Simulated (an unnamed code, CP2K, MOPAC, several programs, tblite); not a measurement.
Many methods on one cell: K2PdF6 (P-3m1)

K2PdF6 (started from an entry of an open crystallographic database), relaxed with r2SCAN in the unnamed code, was computed with several methods. Space group P-3m1 (No. 164), trigonal; conventional cell a = 5.708 Å, c = 4.616 Å, 14.47 Å³ an atom. K is surrounded by 12 F at 2.82–2.90 Å; Pd is surrounded by 6 F at 1.92 Å; F is surrounded by 1 Pd at 1.92 Å and 4 K at 2.82–2.90 Å. Calculated for a static, non-magnetic cell.

```cif
data_structure
_symmetry_space_group_name_H-M 'P-3m1'
_symmetry_Int_Tables_number 164
_cell_length_a 5.7084
_cell_length_b 5.7084
_cell_length_c 4.6162
_cell_angle_alpha 90.000
_cell_angle_beta 90.000
_cell_angle_gamma 120.000
_cell_volume 130.27
loop_
_atom_site_label
_atom_site_type_symbol
_atom_site_symmetry_multiplicity
_atom_site_Wyckoff_symbol
_atom_site_fract_x
_atom_site_fract_y
_atom_site_fract_z
_atom_site_occupancy
K1 K 2 d 0.66667 0.33333 0.28361 1
Pd1 Pd 1 a 0.00000 0.00000 0.00000 1
F1 F 6 i 0.16268 0.83732 0.22636 1
```

Gaps and times are for a single point on this cell; volume and bulk modulus come from each method's own relaxation or energy curve at fixed shape, which is too stiff where a cell has free coordinates or axes. Times are rough, from shared hosts (Arm Neoverse V1), and each method has its own mesh and cell size. A double dagger marks a value from a curve with shape and coordinates held. GFN1-xTB (tblite): levels, charges or heat of formation failed a check of plausibility, so no values are given. PM6 (MOPAC), PM7 (MOPAC), GFN1-xTB (tblite), GFN2-xTB (tblite) treat a cluster of cells at its zone centre, which samples few k points: where these miss a band edge, the gap comes out too large for that reason alone. Gaps from k meshes are read at a limited set of points (mesh, symmetry points, PBE's band edges), so each method's own least gap may be somewhat smaller. xTB and the PM methods were fitted mostly to molecules, and can miss a solid's gap by electronvolts. Minimal bases can be far off for gaps. d marks a direct gap, i an indirect one (no mark: not told apart), a dash a value that wasn't computed or didn't pass its checks.

| method | kind | gap (eV) | own volume (Å³/atom) | bulk modulus (GPa) | atoms computed | processor time |
| --- | --- | --- | --- | --- | --- | --- |
| light PBE (260 eV, its own mesh) | light plane-wave | 2.12 i | – | – | 9 | 2.8 s |
| GFN1-xTB (tblite) | tight binding | – | – | – | 72 | – |
| GFN2-xTB (tblite) | tight binding | 2.96 | – | – | 72 | – |
| PM6 (MOPAC) | semi-empirical | 8.86 | – | – | 72 | – |
| PBE | semilocal | 2.16 i | 15.90 | 66‡ | 9 | 16 s |
| PBE/SZV (CP2K) | small basis | 1.61 i | – | – | 9 | – |
| r2SCAN | semilocal | 2.61 i | 14.47 | 84‡ | 9 | 33 s |
| PM7 (MOPAC) | semi-empirical | 6.43 | – | – | 72 | – |
| PBE/DZVP (CP2K) | small basis | 2.11 i | 15.38‡ | 73‡ | 9 | – |

Against r2SCAN (2.61 eV) the nearest gap at the points sampled is that of GFN2-xTB (tblite) (+0.35 eV) and the farthest that of PM6 (MOPAC) (+6.24 eV). r2SCAN is only a yardstick of convenience: semilocal gaps usually lie below measured ones, which GLLB-SC and hybrids aim to mend.

Volumes against r2SCAN's: PBE +9.9 %.

Runs without a result: GLLB-SC (GPAW) (single point, out of time).

Spin-orbit coupling is left out.
